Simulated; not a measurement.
# GaAs: what the functional changes, part 2 of 2

Aim: hold the geometry of GaAs and change the functional (LDA, PBEsol, r²SCAN), with LAPW and PAW, to see how pressure and electronic structure move. Some runs scale the volume too.

Several functionals; a database cell (COD).

**10. r²SCAN, LAPW**

The input, input.yaml:

```yaml
crystal:
  lattice:
    - [0.0, 2.82685, 2.82685]
    - [2.82685, 0.0, 2.82685]
    - [2.82685, 2.82685, 0.0]
  atoms:
    - { symbol: Ga, position: [0.0, 0.0, 0.0] }
    - { symbol: As, position: [0.75, 0.75, 0.75] }
kpoints:
  mp_grid: { grid: [10, 10, 10] }
  band_path:
    path:
      - [0.0, 0.0, 0.0]
      - [-0.5, -0.5, 0.0]
      - [-0.375, -0.375, 0.25]
      - [-0.375, 0.0, 0.375]
      - [0.0, 0.0, 0.0]
      - [0.0, 0.0, 0.5]
      - [-0.5, -0.25, 0.25]
      - [-0.5, -0.5, 0.0]
    npoints: 5
scf:
  occupations: { method: fermi_dirac, width: 0.08 }
hamiltonian:
  xc: r2scan
  pseudopotentials: { kind: all_electron, lapw: { basis_error: 0.001 } }
output:
  forces: true
  stress: true
  eigenvalues: true
```

Log, cut to the lines that bear on the results:

```text
LAPW: plane waves up to 9.105 Å⁻¹, error target 1.0e-3 eV per atom; small_component_spin mean_spin; Ga in spheres of 1.234 Å, 21 of its electrons in bands, Dirac shells []; As in spheres of 1.214 Å, 23 of its electrons in bands, Dirac shells []
[...]
Pseudopotentials: kind: all_electron
Pseudopotential: Ga, LAPW, valence charge 21, Koelling and Harmon's equation, gaussian nucleus
Pseudopotential: As, LAPW, valence charge 23, Koelling and Harmon's equation, gaussian nucleus
Functional definition: r2SCAN
[...]
Crystal: 2 atoms, lattice volume = 45.179 Å³
Basis set: ecut = 315.8813583527666 eV, 561 PW (Γ), exchange–correlation at level 3
Bands: 27, of which v1, the nominal top of the filled ones, is band 22 counted from 1 (21 counted from 0)
Symmetry: 24 space group operations
Space group: F-43m (ITA 216), of the structure as read, at distance tolerance 3.6e-5 Å
[...]
the basis was enlarged: its passes take 768.5 KiB over the memory plan, 1 of 1 planned eigensolver slots
[...]
SCF iter   7: F=-114444.313466 eV  HF=-114444.313466 eV  |F-HF|=1.53e-7  |Δ(HF+E_count)|=   6.21e-6  Δρ=1.03e-5  dr2=3.06e-8  dr2_τ=7.18e-8  ethr=5.99e-9  ⟨swp⟩=3.0  Hψ=3715  notcnv=0
[...]
NSCF: frozen V_eff on 36 k-points
SCF converged after 7 iterations
Free energy (F): -114444.313466 eV
[...]
E sigma→0 (E₀):  -114444.313460 eV
Entropy (-TS):   -0.000012 eV (-0.006 meV/atom)
Fermi energy:    9.682484 eV
[...]
--- Forces (eV/Å), atoms counted from 1 ---
  atom   1  Ga     0.00000000    -0.00000000     0.00000000
  atom   2  As    -0.00000000     0.00000000     0.00000000
[...]
--- Stress (GPa, compression-positive) ---
        0.556240      -0.000000      -0.000000
       -0.000000       0.556240       0.000000
       -0.000000       0.000000       0.556240
  P = ⅓ Tr σ = 0.5562 GPa (5.562 kbar)
--- Band table (eV; the first three rows and the last of 47) ---
[...]
```

It took 28 s on 1 thread, shared host.

Result: pressure 0.56 GPa; gap 1.02 eV, direct at Γ.

**11. r²SCAN, PAW**

Edit input.yaml of step 10 so:

```diff
@@ -25,3 +25,3 @@
   xc: r2scan
-  pseudopotentials: { kind: all_electron, lapw: { basis_error: 0.001 } }
+  pseudopotentials: { kind: paw }
 output:
@@ -30 +30,2 @@
   eigenvalues: true
+  efg: { contact_densities: true }
```

Log, cut to the lines that bear on the results:

```text
[...]
Pseudopotentials: kind: paw
Pseudopotential: Ga, paw, valence charge 13, recommended cutoff 500 eV (meta_gga)
Pseudopotential: As, paw, valence charge 15, recommended cutoff 500 eV (meta_gga)
Functional definition: r2SCAN
[...]
Crystal: 2 atoms, lattice volume = 45.179 Å³
Basis set: ecut = 500 eV, 1139 PW (Γ), exchange–correlation on 120×120×120 points (64 copies of the dense FFT grid, shifted against one another)
Bands: 18, of which v1, the nominal top of the filled ones, is band 14 counted from 1 (13 counted from 0)
Symmetry: 24 space group operations
Space group: F-43m (ITA 216), of the structure as read, at distance tolerance 3.6e-5 Å
k-points: 47 of 1000 (time reversal used)
[...]
SCF iter   1: F=—  HF=-8655.747597 eV  |F-HF|=—  |Δ(HF+E_count)|=         —  Δρ=7.93e-3  dr2=1.07e-2  dr2_τ=4.41e-3  ethr=1.77e-3  ⟨swp⟩=5.2  Hψ=4076  notcnv=0
[...]
  atom   1  Ga    -0.00000000     0.00000000     0.00000000
  atom   2  As     0.00000000    -0.00000000     0.00000000
[...]
--- Stress (GPa, compression-positive) ---
        0.509382      -0.000000      -0.000000
       -0.000000       0.509382       0.000000
       -0.000000       0.000000       0.509382
  P = ⅓ Tr σ = 0.5094 GPa (5.094 kbar)
--- PAW observables at the nuclei: V_zz in 10²¹ V/m², potentials from the cell's mean, atoms counted from 1 ---
  atom   1  Ga V_zz =    +0.000000   η = 0.0000   by run symmetry: forbidden
            electrostatic potential = -4131.236462 V   contact ρ = 187247.610443 e/Å³
  atom   2  As V_zz =    +0.000000   η = 0.0000   by run symmetry: forbidden
            electrostatic potential = -4514.994661 V   contact ρ = 235287.428885 e/Å³
--- Band table (eV; the first three rows and the last of 47) ---
  k-point 0: bands = ["-27.8532", "-27.8532", "-27.8532", "-27.8406", "-27.8406", "-7.2917", "-7.2917", "-7.2917", "-7.2026", "-7.2026", "-5.2717", "7.9368", "7.9368", "7.9368", "8.9527", "11.9872", "11.9872", "11.9872"]
[...]
```

Run time: 11 s. Hardware: 1 thread, shared host.

In short: pressure 0.51 GPa; gap 1.02 eV, direct at Γ.

**12. Functionals side by side**

```
                        run  pressure (GPa)  gap on the k mesh (eV)  SCF cycles, all passes
                  LDA, LAPW           -1.84                    0.28                       7
                   LDA, PAW           -1.87                    0.28                       6
   LDA, LAPW, volume × 1.04           -4.15                    none                       7
    LDA, PAW, volume × 1.04           -4.18                    none                       6
               PBEsol, LAPW            0.21                    0.45                       7
                PBEsol, PAW            0.21                    0.44                       6
PBEsol, LAPW, volume × 0.96            3.36                    0.75                       7
 PBEsol, PAW, volume × 0.96            3.35                    0.75                       6
               r²SCAN, LAPW            0.56                    1.02                       7
                r²SCAN, PAW            0.51                    1.02                       7
```

Highest filled and lowest empty level at the labelled points (eV from each run's valence-band top):

| point | LDA top | LDA bottom | PBEsol top | PBEsol bottom | r²SCAN top | r²SCAN bottom |
| --- | --- | --- | --- | --- | --- | --- |
| Γ | 0.00 | 0.28 | 0.00 | 0.45 | 0.00 | 1.02 |
| X | -2.68 | 1.35 | -2.69 | 1.36 | -2.78 | 1.76 |
| U | -2.26 | 1.86 | -2.27 | 1.88 | -2.34 | 2.28 |
| K | -2.26 | 1.86 | -2.27 | 1.88 | -2.34 | 2.28 |
| Γ | 0.00 | 0.28 | 0.00 | 0.45 | 0.00 | 1.02 |
| L | -1.14 | 0.85 | -1.14 | 0.93 | -1.18 | 1.38 |
| W | -3.36 | 4.53 | -3.38 | 4.60 | -3.43 | 5.03 |
| X | -2.68 | 1.35 | -2.69 | 1.36 | -2.78 | 1.76 |

**13. Outcome**

The summary covers parts 1 to 2.

```
                             quantity      value
                 pressure, LDA (LAPW)  -1.84 GPa
              pressure, PBEsol (LAPW)   0.21 GPa
              pressure, r²SCAN (LAPW)   0.56 GPa
   pressure, LDA, LAPW, volume × 1.04  -4.15 GPa
pressure, PBEsol, LAPW, volume × 0.96   3.36 GPa
                             gap, LDA    0.28 eV
                          gap, PBEsol    0.45 eV
                          gap, r²SCAN    1.02 eV
```

In words: LAPW pressures run LDA (-1.8 GPa) < PBEsol (0.2 GPa) < r²SCAN (0.6 GPa); a lower pressure means a smaller equilibrium volume. Gaps: LDA 0.28, PBEsol 0.45, r²SCAN 1.02 eV. These are Kohn-Sham gaps. For LDA: Measured gap of GaAs: 1.418 eV (direct; 300 K; “Evidence of valence band perturbations in GaAsN/GaAs(001): A combined variable-angle spectroscopic ellipsometry and modulated photoreflectance investigation”, 2008, arxiv:0805.2212). This calculation gives 0.28 eV (-80.1 %). So large a miss can be the level of theory's own, or it may mean another phase, state or a wrong row. 3 values of this kind are on record (1.412 to 1.51 eV); this one was drawn at random among those near their median, those with a stated uncertainty first. Semilocal functionals fall short of gaps. The calculation has no temperature and no excitons, and leaves out spin-orbit coupling. The other levels miss it by -68 % (PBEsol), -28 % (r²SCAN). A straight line through the two PBEsol volumes puts zero pressure near 22.65 Å³/atom. Over the pairs set side by side here (LDA, LDA, PBEsol, PBEsol, r²SCAN), PAW stays within 0.05 GPa of LAPW.
